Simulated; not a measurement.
The system is MnPt.

```
CELL_PARAMETERS angstrom
2.83000 0.00000 0.00000
0.00000 2.83000 0.00000
0.00000 0.00000 3.66000
ATOMIC_POSITIONS crystal
Pt 0.50000 0.50000 0.50000
Mn 0.00000 0.00000 0.00000
```

| Item | Value |
| --- | --- |
| Program | unnamed code |
| Task | relaxation of cell and atoms |
| Functional | HSEsol |
| Potentials or basis | built-in PAW |
| Cutoff | 420 eV (not typed: the program's choice for these potentials) |
| k mesh | 5 × 5 × 4 |
| Occupations | fermi-dirac, width 0.05 eV |
| Spin | collinear spin, ferromagnetic start |
| Starting moments | [0.0, 4.0] μB |

At the start: volume 14.66 Å³/atom.

Q: How do energy, volume and symmetry change on relaxing?

A: It ends after 6 steps and the volume is 14.93 Å³/atom (+1.9 %); space group P4/mmm (No. 123, to 0.05 Å); moment 4.70 μB per cell.

The path:
| step | energy change (eV) | largest force (eV/Å) | volume (Å³) |
| --- | --- | --- | --- |
| 1 | 0.0000 | 0.0000 | 29.31 |
| 2 | -0.1170 | 0.0000 | 29.88 |
| 3 | -0.1294 | 0.0000 | 29.71 |
| 4 | -0.1306 | 0.0000 | 29.89 |
| 5 | -0.1307 | 0.0000 | 29.87 |
| 6 | -0.1309 | 0.0000 | 29.87 |

Final structure:
```yaml
crystal:
  lattice:
    - [2.96626, 0.00000, 0.00000]
    - [0.00000, 2.96626, 0.00000]
    - [0.00000, 0.00000, 3.39428]
  atoms:
    - { symbol: Pt, position: [0.50000, 0.50000, 0.50000] }
    - { symbol: Mn, position: [0.00000, 0.00000, 0.00000] }
```

Caveat: the k mesh is coarse (spacing up to 0.44 Å⁻¹), so the values aren't converged, least of all with exact exchange; the magnetic or orbital state may not be the lowest; the plane-wave basis is chosen anew once the cell has moved, so the energies of steps on either side of that aren't comparable; the PAW data sets come from PBE, with cores solved anew for the run's functional, which leaves a small shift of forces and pressure.

The HSEsol cell relaxation behind this (2 atoms in its input) needed 75 s of wall time on 2 threads of Intel Xeon 6975P-C (Granite Rapids), with a peak memory of 0.95 GiB. Launch command: `dft run input.yaml --threads 2 --pin off --max-ram 5632MiB --backend cpu --events-out ev --progress --plain --runs-dir out`. The host was shared with other jobs. The program was a development build.
